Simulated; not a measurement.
TiRh:

```
Rh Ti
1.0
     3.11520    0.00000    0.00000
     0.00000    3.11520    0.00000
     0.00000    0.00000    3.11520
Rh Ti
1 1
Cartesian
  0.0000 0.0000 0.0000
  1.5576 1.5576 1.5576
```

The cell comes from a database or a generator and needn't be the stable form of this composition.

- Program: an electronic-structure code
- Task: single point
- Functional: PBE
- Potentials or basis: all-electron LAPW, scalar-relativistic
- Cutoff: 263 eV (chosen from the basis error)
- Basis error allowed: 0.001 eV/atom
- k mesh: 9 × 9 × 9
- Occupations: fermi-dirac, width 0.05 eV
- Spin: no spin polarisation

On this cell: pressure -0.9 GPa; largest force zero by symmetry; band gap on the k mesh none (metal or under the smearing width).

The same run follows on a disturbed copy (atoms moved at random, drawn with an rms of 0.05 Å):

```xyz
2
Lattice="3.1152 0.0000 0.0000 0.0000 3.1152 0.0000 0.0000 0.0000 3.1152" Properties=species:S:1:pos:R:3 pbc="T T T"
Rh   -0.0292    0.0282    0.0481
Ti    1.5810    1.5495    1.5142
```

What does the disturbed cell give?

The energy (extrapolated to zero smearing) moves by +12.1 meV/atom; pressure -0.2 GPa; largest force 0.436 eV/Å; band gap on the k mesh none (metal or under the smearing width).

Forces on the atoms (eV/Å):
```
Rh   0.207 -0.143 -0.356
Ti  -0.207  0.143  0.356
```

Stress tensor (GPa, compression positive):
```
-0.11 -0.07 -0.16
-0.07  0.01  0.11
-0.16  0.11 -0.62
```

Timing: of two timed runs behind this (PBE single point; inputs of 2 atoms), the shorter needed 9.3 s of wall time and the longer 2.2 min, on one thread of Arm Neoverse V1. Launch command: `dft run input.yaml --threads 1 --pin off --max-ram 3072MiB --backend cpu --events-out ev --progress --plain --runs-dir out`. The hosts were shared with other jobs. The program was a development build.
